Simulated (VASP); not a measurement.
# AlAs (F-43m) in VASP: further runs, part 2 of 2

VASP 6.6.1. Earlier steps stand in the parts before.

### 4 G0W0 quasiparticle levels, PBE

File POSCAR:

```
AlAs
1.0
    0.0000000000      2.8304000000      2.8304000000
    2.8304000000      0.0000000000      2.8304000000
    2.8304000000      2.8304000000      0.0000000000
As Al
1 1
Direct
    0.7500000000      0.7500000000      0.7500000000
    0.0000000000      0.0000000000      0.0000000000
```

File INCAR.step1:

```
PREC = Accurate
ENCUT = 450
EDIFF = 1E-8
ISMEAR = 0
SIGMA = 0.01
LREAL = False
LASPH = True
NELM = 80
ALGO = Normal
LWAVE = True
LCHARG = False
GGA = PE
```

File INCAR.step2:

```
PREC = Accurate
ENCUT = 450
EDIFF = 1E-8
ISMEAR = 0
SIGMA = 0.01
LREAL = False
LASPH = True
NELM = 1
ALGO = Exact
LWAVE = True
LCHARG = False
GGA = PE
NBANDS = 31
LOPTICS = True
ISTART = 1
```

File INCAR.step3:

```
PREC = Accurate
ENCUT = 450
EDIFF = 1E-8
ISMEAR = 0
SIGMA = 0.01
LREAL = False
LASPH = True
ALGO = EVGW0
LWAVE = False
LCHARG = False
GGA = PE
NELMGW = 1
NBANDS = 31
ENCUTGW = 100
NOMEGA = 48
PRECFOCK = Fast
ISTART = 1
NBANDSGW = 12
```

File KPOINTS:

```
Automatic mesh
0
Gamma
  5 5 5
```

Potentials or basis: VASP PAW PBE potentials, release 64 (As_GW, Al_GW).

Command:

```console
cat potpaw_PBE.64/As_GW/POTCAR potpaw_PBE.64/Al_GW/POTCAR > POTCAR
cp INCAR.step1 INCAR
mpirun -np 1 vasp_std > vasp.out
cp INCAR.step2 INCAR
mpirun -np 1 vasp_std > vasp.out
cp INCAR.step3 INCAR
mpirun -np 1 vasp_std > vasp.out
```

OUTCAR:

```text
PREC = Accurate
   ENCUT = 450
   EDIFF = 1E-8
   ISMEAR = 0
   LREAL = False
   LASPH = True
   GGA = PE
   NELMGW = 1
   ENCUTGW = 100
   PRECFOCK = Fast
   ISTART = 1

 Found     10 irreducible k-points:

 Following reciprocal coordinates:
            Coordinates               Weight
  0.000000  0.000000  0.000000      1.000000
  0.200000  0.000000  0.000000      8.000000
  0.400000  0.000000  0.000000      8.000000
  0.200000  0.200000  0.000000      6.000000
  0.400000  0.200000  0.000000     24.000000
 -0.400000  0.200000  0.000000     24.000000
   k-points           NKPTS =     10   k-points in BZ     NKDIM =    125   number of bands    NBANDS=     31
   number of dos      NEDOS =    301   number of ions     NIONS =      2
   total plane-waves  NPLWV =  21952
   dimension x,y,z NGX =    28 NGY =   28 NGZ =   28
   dimension x,y,z NGXF=    56 NGYF=   56 NGZF=   56
   ions per type =               1   1
   NGX,Y,Z   is equivalent  to a cutoff of  11.63, 11.63, 11.63 a.u.
   NGXF,Y,Z  is equivalent  to a cutoff of  23.26, 23.26, 23.26 a.u.
 SYSTEM =  unknown system
   PREC   = accura    normal or accurate (medium, high low for compatibility)
   ISTART =      1    job   : 0-new  1-cont  2-samecut
   ICHARG =      0    charge: 1-file 2-atom 10-const
   ISPIN  =      1    spin polarized calculation?
   LNONCOLLINEAR =      F non collinear calculations
   LSORBIT =      F    spin-orbit coupling
   LASPH  =      T    aspherical Exc in radial PAW
   ENCUT  =  450.0 eV  33.07 Ry    5.75 a.u.   6.92  6.92  6.92*2*pi/ulx,y,z
   NELM   =     60;   NELMIN=  2; NELMDL=  0     # of ELM steps
   EDIFF  = 0.1E-07   stopping-criterion for ELM
   LREAL  =      F    real-space projection
   EDIFFG = 0.1E-06   stopping-criterion for IOM
   NSW    =      0    number of steps for IOM
   IBRION =     -1    ionic relax: 0-MD 1-quasi-New 2-CG
   NFREE  =      0    steps in history (QN), initial steepest desc. (CG)
   ISIF   =      0    stress and relaxation
   ISYM   =      3    0-nonsym 1-usesym 2-fastsym
   POTIM  = 0.5000    time-step for ionic-motion
   TEBEG  =    0.0;   TEEND  =   0.0 temperature during run
   PSTRESS=    0.0 pullay stress
   NELECT =       8.0000    total number of electrons
   NUPDOWN=      -1.0000    fix difference up-down
   EMIN   =  10.00;   EMAX   =-10.00  energy-range for DOS
   EFERMI =   0.00;   METHOD = LEGACY
   ISMEAR =     0;   SIGMA  =   0.01  broadening in eV -4-tet -1-fermi 0-gaus
   EFERMI_NEDOS =   21; number of points for ismear=-14 and -15
   IALGO  =     38    algorithm
   IMIX   =      4    mixing-type and parameters
     AMIX     =   0.40;   BMIX     =  1.00
     AMIX_MAG =   1.60;   BMIX_MAG =  1.00
  volume/ion in A,a.u.               =      22.67       153.02
  Fermi-wavevector in a.u.,A,eV,Ry     =   0.918150  1.735052 11.469706  0.843000
  Thomas-Fermi vector in A             =   2.043199
   LORBIT       =      0    0 simple, 1 ext, 2 COOP (PROOUT), +10 PAW based schemes
   GGA     = PE    functional components
   LHFCALC =     T    Hartree Fock is set to
   PRECFOCK=fast      Normal, Fast or Accurate (Low or Medium for compatibility)
   ENCUT4O =  -1.0   cutoff for four orbital integrals eV
   NKREDX  =     1    reduce k-point grid by
   NKREDY  =     1    reduce k-point grid by
   NKREDZ  =     1    reduce k-point grid by
   AEXX    =    1.0000 exact exchange contribution
   HFSCREEN=    0.0000 screening length (either q_TF or 0.3 A-1)
   HFSCREENC=   0.0000 screening length for correlation (either q_TF or 0.3 A-1)
   ENCUTFOCK=  -1.0 apply spherical cutoff to Coloumb kernel
   IVDW    =     0    specifies the selected vdW correction
   LEPSILON=     F    determine dielectric tensor
   LRPA    =     F    only Hartree local field effects (RPA)
   LRPAFORCE           =     F    calculate RPA forces
   ENCUTGW             = 100.0    cutoff for response function in eV
   ENCUTGWSOFT         =  80.0    soft cutoff for Coulomb kernel in GW response function in eV
   ENCUTLF             =  -1.0    cutoff for local field effects
   NELMGW              =     1    number of iterations in solving QP/BSE equation
   NELMHF              =     1    number of iterations in the inner HF iteration
   NKREDLFX            =     1    NKREDLFY  =   1   NKREDLFZ  =   1
 non-spin polarized calculation
 Gauss-broadening in eV      SIGMA  =   0.01
  energy-cutoff  :      450.00
  volume of cell :       45.35
 maximum number of plane-waves:       990
  NGX = 16; NGY = 16; NGZ = 16
   NGX = 13   NGY = 13   NGZ = 13
 maximum number of plane-waves:       113

 QP shifts <psi_nk| G(iteration)W_0 |psi_nk>: iteration 1
 for sc-GW calculations column KS-energies equals QP-energies in previous step
 and V_xc(KS)=  KS-energies - (<T + V_ion + V_H > + <T+V_H+V_ion>^1  + <V_x>^1)

 k-point   1 :       0.0000    0.0000    0.0000
  band No.  KS-energies  QP-energies   sigma(KS)   V_xc(KS)     V^pw_x(r,r')   Z            occupation Imag(sigma)

      1      -8.4285      -8.6122     -11.1808     -10.8955     -17.8943       0.6439       2.0000       1.1317
      2       3.4397       3.3315     -11.4178     -11.2769     -13.1494       0.7678       2.0000       0.0609
      3       3.4397       3.3315     -11.4178     -11.2769     -13.1494       0.7678       2.0000       0.0609
      4       3.4397       3.3315     -11.4178     -11.2769     -13.1494       0.7678       2.0000       0.0609
      5       5.4840       6.2808      -8.9163      -9.9426      -5.6834       0.7764       0.0000      -0.0691
      6       7.7158       8.2767      -8.4122      -9.1523      -4.6140       0.7580       0.0000      -0.0927
      7       7.7158       8.2767      -8.4122      -9.1523      -4.6140       0.7580       0.0000      -0.0927
      8       7.7158       8.2767      -8.4122      -9.1523      -4.6140       0.7580       0.0000      -0.0927
      9      12.3008      12.5802      -7.1763      -7.5464      -2.2847       0.7549       0.0000      -0.2834
     10      12.4416      13.0445      -8.2771      -9.0841      -3.6835       0.7472       0.0000      -0.2446
     11      12.4416      13.0445      -8.2771      -9.0841      -3.6835       0.7472       0.0000      -0.2446
     12      14.8652      15.1814      -7.2169      -7.6383      -2.0245       0.7504       0.0000      -0.5265

 k-point   2 :       0.2000    0.0000    0.0000
  band No.  KS-energies  QP-energies   sigma(KS)   V_xc(KS)     V^pw_x(r,r')   Z            occupation Imag(sigma)

      1      -8.0471      -8.2149     -11.2683     -11.0130     -17.8392       0.6572       2.0000       1.0858
      2       0.8096       0.5805     -10.7320     -10.4221     -13.0939       0.7392       2.0000       0.1025
      3       3.0884       2.9482     -11.2949     -11.1116     -13.0871       0.7649       2.0000       0.0631
      4       3.0884       2.9482     -11.2949     -11.1116     -13.0871       0.7649       2.0000       0.0631
      5       6.1912       6.8481      -8.6270      -9.4776      -5.2321       0.7724       0.0000      -0.0747
      6       8.2561       8.8349      -8.4652      -9.2329      -4.5278       0.7539       0.0000      -0.1051
      7       8.2561       8.8349      -8.4652      -9.2329      -4.5278       0.7539       0.0000      -0.1051
      8       9.1132       9.7918      -8.9559      -9.8594      -5.0070       0.7512       0.0000      -0.1278
      9      11.6119      12.1065      -7.9589      -8.6161      -3.4490       0.7525       0.0000      -0.2233
     10      11.6119      12.1065      -7.9589      -8.6161      -3.4490       0.7525       0.0000      -0.2233
     11      13.0696      13.2882      -7.0276      -7.3182      -2.0277       0.7524       0.0000      -0.3530
     12      14.8942      15.2825      -7.4843      -8.0019      -2.2769       0.7504       0.0000      -0.4855
[... 36 lines left out ...]
      1      -7.1925      -7.3080     -11.5317     -11.3616     -17.7819       0.6790       2.0000       0.9670
      2      -1.0316      -1.3409     -10.5646     -10.1294     -13.7972       0.7109       2.0000       0.1876
      3       1.4878       1.2292     -10.6837     -10.3394     -12.7936       0.7508       2.0000       0.0842
      4       1.9977       1.7551     -10.9752     -10.6533     -13.0666       0.7536       2.0000       0.0777
      5       6.2757       6.7152      -8.0681      -8.6365      -4.6083       0.7735       0.0000      -0.0768
      6       8.1654       8.7783      -8.5707      -9.3784      -4.7272       0.7587       0.0000      -0.1065
      7       9.1772       9.7242      -8.3739      -9.0989      -4.3096       0.7544       0.0000      -0.1275
      8       9.9537      10.5505      -8.5326      -9.3354      -4.2044       0.7434       0.0000      -0.1642
      9      13.2929      13.8972      -8.5401      -9.3592      -3.4853       0.7378       0.0000      -0.4041
     10      14.5426      15.1433      -8.3930      -9.1981      -3.2036       0.7462       0.0000      -0.4868
     11      14.9951      15.4600      -7.7922      -8.4115      -2.5885       0.7507       0.0000      -0.5030
     12      17.0765      17.7230      -8.5298      -9.3934      -2.9591       0.7487       0.0000      -0.7666

 k-point   6 :      -0.4000    0.2000    0.0000
  band No.  KS-energies  QP-energies   sigma(KS)   V_xc(KS)     V^pw_x(r,r')   Z            occupation Imag(sigma)

      1      -6.7999      -6.8790     -11.7271     -11.6122     -17.8312       0.6880       2.0000       0.9075
      2      -1.8204      -2.1836     -10.2968      -9.7776     -13.8936       0.6995       2.0000       0.2511
      3       0.7678       0.4639     -10.5170     -10.1049     -12.8996       0.7375       2.0000       0.1029
      4       2.2256       2.0046     -11.0739     -10.7818     -13.1044       0.7565       2.0000       0.0736
      5       6.4493       6.9391      -8.1312      -8.7652      -4.6183       0.7726       0.0000      -0.0785
      6       8.5953       9.1699      -8.5402      -9.2994      -4.6436       0.7568       0.0000      -0.1135
      7       9.3550       9.9103      -8.3040      -9.0459      -4.0743       0.7486       0.0000      -0.1420
      8      11.3749      11.9963      -8.7442      -9.5866      -4.1145       0.7376       0.0000      -0.2477
      9      12.4939      13.0103      -8.2188      -8.9219      -3.1724       0.7344       0.0000      -0.3284
     10      12.9101      13.4438      -8.2915      -9.0103      -3.3884       0.7424       0.0000      -0.3404
     11      15.1561      15.5383      -7.3685      -7.8730      -2.2677       0.7576       0.0000      -0.4944
     12      18.0440      18.8188      -8.8490      -9.8988      -3.0847       0.7380       0.0000      -0.8715

 [... further k-points ...]
```

It took 37 s on 1 thread of Intel Xeon 6975P-C (Granite Rapids), shared host; peak memory 0.35 GiB.

The run converged, but some of its settings lie outside the range that counts as converged, so its numbers aren't taken as properties of the crystal.

What came out:

* Band gap on the k mesh, mean-field level: 1.64 eV, indirect (least direct gap 2.04 eV)
* Quasiparticle gap: 2.06 eV
* Least direct quasiparticle gap: 2.95 eV

Caveat: bands, screening cutoff and mesh are small and nothing is extrapolated, so the quasiparticle values aren't converged; an odd mesh through Γ misses points on the zone boundary, where band edges often lie.

### 5 G0W0 quasiparticle levels, PBE

POSCAR is that of step 4.

INCAR.step1 is that of step 4.

INCAR.step2, as its differences from that of step 4:

```diff
@@ -12,3 +12,3 @@
 GGA = PE
-NBANDS = 31
+NBANDS = 185
 LOPTICS = True
```

INCAR.step3, as its differences from that of step 4:

```diff
@@ -12,3 +12,3 @@
 NELMGW = 1
-NBANDS = 31
+NBANDS = 185
 ENCUTGW = 100
```

File KPOINTS:

```
Automatic mesh
0
Gamma
  3 3 3
```

Potentials or basis: VASP PAW PBE potentials, release 64 (As_GW, Al_GW).

Command:

```console
cat potpaw_PBE.64/As_GW/POTCAR potpaw_PBE.64/Al_GW/POTCAR > POTCAR
cp INCAR.step1 INCAR
mpirun -np 1 vasp_std > vasp.out
cp INCAR.step2 INCAR
mpirun -np 1 vasp_std > vasp.out
cp INCAR.step3 INCAR
mpirun -np 1 vasp_std > vasp.out
```

OUTCAR:

```text
PREC = Accurate
   ENCUT = 450
   EDIFF = 1E-8
   ISMEAR = 0
   LREAL = False
   LASPH = True
   GGA = PE
   NELMGW = 1
   ENCUTGW = 100
   PRECFOCK = Fast
   ISTART = 1

 Found      4 irreducible k-points:

 Following reciprocal coordinates:
            Coordinates               Weight
  0.000000  0.000000  0.000000      1.000000
  0.333333  0.000000  0.000000      8.000000
  0.333333  0.333333  0.000000      6.000000
 -0.333333  0.333333  0.000000     12.000000
   k-points           NKPTS =      4   k-points in BZ     NKDIM =     27   number of bands    NBANDS=    185
   number of dos      NEDOS =    301   number of ions     NIONS =      2
   total plane-waves  NPLWV =  21952
   dimension x,y,z NGX =    28 NGY =   28 NGZ =   28
   dimension x,y,z NGXF=    56 NGYF=   56 NGZF=   56
   ions per type =               1   1
   NGX,Y,Z   is equivalent  to a cutoff of  11.63, 11.63, 11.63 a.u.
   NGXF,Y,Z  is equivalent  to a cutoff of  23.26, 23.26, 23.26 a.u.
 SYSTEM =  unknown system
   PREC   = accura    normal or accurate (medium, high low for compatibility)
   ISTART =      1    job   : 0-new  1-cont  2-samecut
   ICHARG =      0    charge: 1-file 2-atom 10-const
[... 54 lines left out ...]
  energy-cutoff  :      450.00
  volume of cell :       45.35
 maximum number of plane-waves:      1002
  NGX = 16; NGY = 16; NGZ = 16
   NGX = 13   NGY = 13   NGZ = 13
 maximum number of plane-waves:       113
 NGX is ok and might be reduce to    14

 QP shifts <psi_nk| G(iteration)W_0 |psi_nk>: iteration 1
 for sc-GW calculations column KS-energies equals QP-energies in previous step
 and V_xc(KS)=  KS-energies - (<T + V_ion + V_H > + <T+V_H+V_ion>^1  + <V_x>^1)

 k-point   1 :       0.0000    0.0000    0.0000
  band No.  KS-energies  QP-energies   sigma(KS)   V_xc(KS)     V^pw_x(r,r')   Z            occupation Imag(sigma)

      1      -8.3334      -8.9185     -11.6848     -10.8834     -17.8582       0.7301       2.0000       1.2504
      2       3.5353       2.9739     -12.0234     -11.2964     -13.6192       0.7721       2.0000       0.0810
      3       3.5353       2.9739     -12.0234     -11.2964     -13.6192       0.7721       2.0000       0.0810
      4       3.5353       2.9739     -12.0234     -11.2964     -13.6192       0.7721       2.0000       0.0810
      5       5.5669       5.9880      -9.3724      -9.9194      -5.1830       0.7699       0.0000      -0.0777
      6       7.7457       7.8892      -8.9387      -9.1275      -4.4303       0.7600       0.0000      -0.1058
      7       7.7457       7.8892      -8.9387      -9.1275      -4.4303       0.7600       0.0000      -0.1058
      8       7.7457       7.8892      -8.9387      -9.1275      -4.4303       0.7600       0.0000      -0.1058
      9      12.3652      12.2209      -7.6210      -7.4384      -2.1530       0.7906       0.0000      -0.3459
     10      12.4762      12.5958      -8.9142      -9.0745      -3.6484       0.7456       0.0000      -0.2035
     11      12.4762      12.5958      -8.9142      -9.0745      -3.6484       0.7456       0.0000      -0.2035
     12      14.9039      14.7574      -7.7585      -7.5650      -1.9594       0.7569       0.0000      -0.5303
[... 36 lines left out ...]
      1      -6.4706      -6.8658     -12.3106     -11.7393     -17.8755       0.6919       2.0000       0.8458
      2      -1.5716      -2.2497     -10.9067      -9.9714     -13.9439       0.7250       2.0000       0.2248
      3      -0.0238      -0.7264     -10.5985      -9.6572     -12.8616       0.7465       2.0000       0.1370
      4       1.9772       1.3391     -11.4910     -10.6484     -13.3800       0.7573       2.0000       0.0935
      5       6.0685       6.0964      -8.3081      -8.3442      -4.1210       0.7733       0.0000      -0.0844
      6       9.8457       9.9686      -9.2794      -9.4414      -4.5482       0.7582       0.0000      -0.1580
      7      10.7797      10.9397      -9.1012      -9.3165      -3.8466       0.7428       0.0000      -0.2242
      8      11.0998      11.3055      -9.2781      -9.5560      -3.9734       0.7404       0.0000      -0.2312
      9      11.4261      11.5612      -9.0856      -9.2668      -3.8191       0.7453       0.0000      -0.2301
     10      12.3725      12.4172      -8.8044      -8.8635      -3.5306       0.7568       0.0000      -0.2568
     11      17.8105      17.7253      -8.1335      -8.0199      -2.0343       0.7506       0.0000      -0.6794
     12      18.2421      18.1466      -8.2762      -8.1484      -2.0993       0.7473       0.0000      -0.7475
```

OUTCAR.step1:

```text
PREC = Accurate
   ENCUT = 450
   EDIFF = 1E-8
   ISMEAR = 0
   LREAL = False
[... 151 lines left out ...]
      4.24560      4.24560      4.24560         0.000000      0.000000      0.000000
      0.00000      0.00000      0.00000        -0.000000     -0.000000     -0.000000
 -----------------------------------------------------------------------------------
    total drift:                                0.000000      0.000000      0.000000

  FREE ENERGIE OF THE ION-ELECTRON SYSTEM (eV)
  ---------------------------------------------------
  free  energy   TOTEN  =        -8.9526343382 eV

  energy  without entropy=       -8.9526343382  energy(sigma->0) =       -8.95263434
```

OUTCAR.step2:

```text
PREC = Accurate
   ENCUT = 450
   EDIFF = 1E-8
   ISMEAR = 0
   LREAL = False
[... 517 lines left out ...]
     0.00000    24.17190    24.17190    24.17190    -0.00000    -0.00000    -0.00000
     1.83594    46.38659    46.38659    46.38659    -0.00000    -0.00000    -0.00000
     3.67189    11.11085    11.11085    11.11085    -0.00000     0.00000    -0.00000
     5.50783   -13.44702   -13.44702   -13.44702     0.00000     0.00000     0.00000
     7.34378    -5.71936    -5.71936    -5.71936     0.00000     0.00000     0.00000
     9.17972    -3.03010    -3.03010    -3.03010     0.00000     0.00000    -0.00000
[... 92 lines left out ...]
   179.92257     0.98891     0.98891     0.98891     0.00000     0.00000     0.00000
   181.75852     0.98914     0.98914     0.98914     0.00000     0.00000     0.00000
```

Run time: 19 s. Hardware: 1 thread of Intel Xeon 6975P-C (Granite Rapids), shared host; peak memory 0.28 GiB.

The run converged, but some of its settings lie outside the range that counts as converged, so its numbers aren't taken as properties of the crystal.

Results:

```yaml
Band_gap_on_the_k_mesh_mean-field_level: 1.92 eV, indirect (least direct gap 2.03 eV)
Quasiparticle_gap: 2.47 eV
Least_direct_quasiparticle_gap: 3.01 eV
```

Caveat: the k mesh is coarse (spacing up to 0.64 Å⁻¹), so the values aren't converged; bands, screening cutoff and mesh are small and nothing is extrapolated, so the quasiparticle values aren't converged; an odd mesh through Γ misses points on the zone boundary, where band edges often lie.
